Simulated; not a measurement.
Computed with DFT PBEsol, scalar-relativistic, plane waves, PAW.

Structure of HgF:

```
Hg F
1.0
    -1.83854    1.83854    5.44144
     1.83854   -1.83854    5.44144
     1.83854    1.83854   -5.44144
Hg F
2 2
Direct
  0.11610 0.11610 0.00000
  0.88390 0.88390 0.00000
  0.31198 0.31198 0.00000
  0.68802 0.68802 0.00000
```

Settings: cutoff 420 eV, Γ-centred mesh 10×10×10 on the computed 4-atom cell, Gaussian smearing of 0.02 eV; no spin polarisation.

Levels along Γ–X–P–N–Γ–M–S | S0–Γ | X–R | G–M, in eV from a zero inside the gap, sorted by energy at each point. Points in fractions of the primitive reciprocal vectors: Γ (0.000 0.000 0.000), X (0.000 0.000 0.500), P (0.250 0.250 0.250), N (0.000 0.500 0.000), M (0.500 0.500 -0.500), S (0.279 0.721 -0.279), S0 (-0.279 0.279 0.279), R (-0.057 0.057 0.500), G (0.500 0.500 -0.057).
```csv
point,"k (1/Å, with 2π)",band 24,band 25,band 26,band 27,band 28,band 29,band 30
Γ,0.000,-2.90,-2.90,-2.88,-2.88,3.13,5.41,8.82
-,0.604,-2.92,-2.92,-2.18,-1.45,3.66,5.60,5.80
X,1.208,-3.08,-3.07,-2.73,-0.86,3.77,4.26,4.65
-,1.353,-3.09,-3.07,-2.73,-0.86,3.75,4.32,4.59
P,1.497,-3.08,-3.08,-2.75,-0.85,3.72,4.46,4.46
-,1.924,-3.04,-2.58,-2.14,-0.92,3.13,4.13,6.22
N,2.351,-2.53,-2.45,-2.19,-1.03,2.58,3.93,5.59
-,2.802,-2.71,-2.68,-2.64,-1.77,3.05,5.19,6.73
Γ,3.253,-2.90,-2.90,-2.88,-2.88,3.13,5.41,8.82
-,3.542,-3.10,-2.90,-2.90,-2.81,1.97,6.57,8.98
M,3.830,-2.95,-2.89,-2.89,-1.80,0.84,7.68,9.13
-,4.209,-3.07,-2.65,-1.95,-1.71,1.36,5.87,8.50
S,4.587,-2.62,-2.42,-1.89,-1.19,2.95,3.11,6.47
S0,4.587,-2.62,-2.42,-1.89,-1.19,2.95,3.11,6.47
-,5.063,-2.62,-2.61,-2.56,-1.66,3.50,4.52,6.87
Γ,5.539,-2.90,-2.90,-2.88,-2.88,3.13,5.41,8.82
X,5.539,-3.08,-3.07,-2.73,-0.86,3.77,4.26,4.65
-,5.608,-3.07,-2.96,-2.69,-0.85,3.74,4.26,4.67
R,5.677,-3.05,-2.81,-2.62,-0.84,3.66,4.26,4.72
G,5.677,-3.05,-2.81,-2.62,-0.84,3.66,4.26,4.72
-,6.212,-2.89,-2.67,-1.92,-1.48,1.91,5.93,6.34
M,6.747,-2.95,-2.89,-2.89,-1.80,0.84,7.68,9.13
```

Spin-orbit coupling is left out, which matters for the bands of heavy elements.

Cost: 1 run of about 1.5 core-minutes, on Intel Xeon Platinum 8259CL (Skylake/Cascade Lake) (shared hosts).